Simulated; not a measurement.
# Calculated gradients around a point defect for Li2Se with Ag replacing Li

Defect: Ag replacing Li, neutral cell, 24 atoms; a supercell of Li2Se (antifluorite type, Fm-3m) built from a Materials Project structure (computed, not necessarily an observed phase), with all atoms left at the host's positions.

Space group F-43m (No. 216); a = 11.9042 Å.

| site | Wyckoff | site symmetry | x | y | z |
| --- | --- | --- | --- | --- | --- |
| Ag | 4d | -43m | 0.7500 | 0.7500 | 0.7500 |
| Li2 | 24f | 2.mm | 0.0000 | 0.7500 | 0.0000 |
| Li8 | 4c | -43m | 0.2500 | 0.2500 | 0.2500 |
| Li9 | 4a | -43m | 0.5000 | 0.0000 | 0.5000 |
| Li10 | 24g | 2.mm | 0.7500 | 0.0000 | 0.7500 |
| Li16 | 4b | -43m | 0.0000 | 0.5000 | 0.0000 |
| Se17 | 16e | .3m | 0.3750 | 0.1250 | 0.3750 |
| Se20 | 16e | .3m | 0.8750 | 0.8750 | 0.6250 |

One atom of each set is listed; the run and its k-mesh use a cell of 24 atoms with edges of 8.42, 8.42, 8.42 Å.

The numbers come from a DFT calculation (PBE, plane waves and PAW, scalar-relativistic, 420 eV cutoff, Γ-centred 3×3×3 k-points, Fermi–Dirac smearing 0.01 eV).

V_zz is the principal component of the electric field gradient with the largest magnitude, η = (V_xx − V_yy)/V_zz and C_Q = eQV_zz/h.

Moments used: Q(7Li) = -40.10 mb. A dash for C_Q marks nuclei without such a moment.

Q: What gradients do the nuclei at and around the defect feel?

A: The run is not spin-polarised.

```csv
site,atoms alike,distance (Å),to the next image (Å),V_zz (10²¹ V/m²),η,C_Q (MHz)
Ag,1,0.00,8.42,0.00,–,–
Se20,4,2.58,6.49,7.52,0.00,–
Li10,6,2.98,6.65,<0.005,–,≈0
Li2,6,4.21,4.21,<0.005,–,≈0
Se17,4,4.94,4.94,-0.16,0.00,–
Li9,1,5.15,5.15,0.00,–,0
Li16,1,5.15,5.15,0.00,–,0
Li8,1,5.95,5.95,0.00,–,0
```

In the pure host every site is cubic and has no gradient, so all of these come from the defect and its images.

The impurity has 4 Se at 2.58 Å.

The defect repeats with the cell of 24 atoms, so it feels its images. Li2, Se17, Li9, Li16 and Li8 lie about as near to a second image as to the first, so V_zz and η there (zeros too) aren't those beside a lone defect. Without spin–orbit coupling (the program notes it for Ag) the gradients can shift by some per cent, and by up to a factor of two, as the program warns. The neighbours have not yet relaxed around the defect (largest force 0.89 eV/Å), and relaxing can change the values around it severalfold.

The run behind this (24 atoms in its input) took 26 s on one thread of Arm Neoverse V2. Launch command: `dft run input.yaml --threads 1 --pin off --max-ram 2560MiB --backend cpu --events-out ev --progress --plain --runs-dir out`. The machine was shared with other jobs. The program was a development build.
